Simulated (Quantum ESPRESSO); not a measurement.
# BiO under changes of volume

One of the cells (21.630 Å³/atom); the others are scaled copies at fixed shape and fractional positions:

```
Bi O
1.0
     1.99990    1.15464    3.12233
    -1.99990    1.15464    3.12233
     0.00000   -2.30928    3.12233
Bi O
1 1
Direct
  0.00727 0.00727 0.00727
  0.26773 0.26773 0.26773
```

The cell comes from a database or a generator and needn't be the stable form of this composition.

```yaml
Program: Quantum ESPRESSO 7.5
Functional: PBE
Potentials_or_basis: SSSP 1.3 efficiency PBE
Cutoff: 748 eV
Density_cutoff: 5987 eV
k_mesh: 8 × 8 × 8
Occupations: fermi-dirac, width 0.05 eV
Spin: no spin polarisation
```

```tsv
volume (Å³/atom)	energy over the lowest point (meV/atom)	pressure (GPa)
20.332	24.81	5.9
20.765	11.34	3.8
21.197	3.26	1.9
21.630	0.00	0.2
22.063	1.07	-1.3
22.495	?	?
22.928	14.44	-3.9
```

**Question.** What does the run at 22.495 Å³/atom give?

**Answer.** Energy over the lowest point 6.02 meV/atom; pressure -2.7 GPa.

Worked out: A Birch-Murnaghan fit of order 3 (a polynomial in V^(-2/3)) to the other rows has its minimum at 21.73 Å³/atom with B0 = V·E''(V) = 78 GPa and B' = 4.5 at fixed shape and positions, which overstates the stiffness. It gives 6.01 meV/atom at 22.495 Å³/atom, against the run's 6.02, and -dE/dV = -2.5 GPa, against -2.7.

Energies are extrapolated to zero smearing.

Caveats: an odd number of electrons without spin polarisation forces a metal; a magnetic or distorted state may lie lower.

Timing: 7 timed runs behind this (PBE single point; inputs of 2 atoms) needed 24 to 26 s of wall time each (median 26 s), on 2 MPI ranks of Intel Xeon Platinum 8259CL (Skylake/Cascade Lake). Launch command: `OMP_NUM_THREADS=1 mpirun -n 2 pw.x -nk 2 -in pw.in > pw.out`. The hosts were shared, so the times are rough.
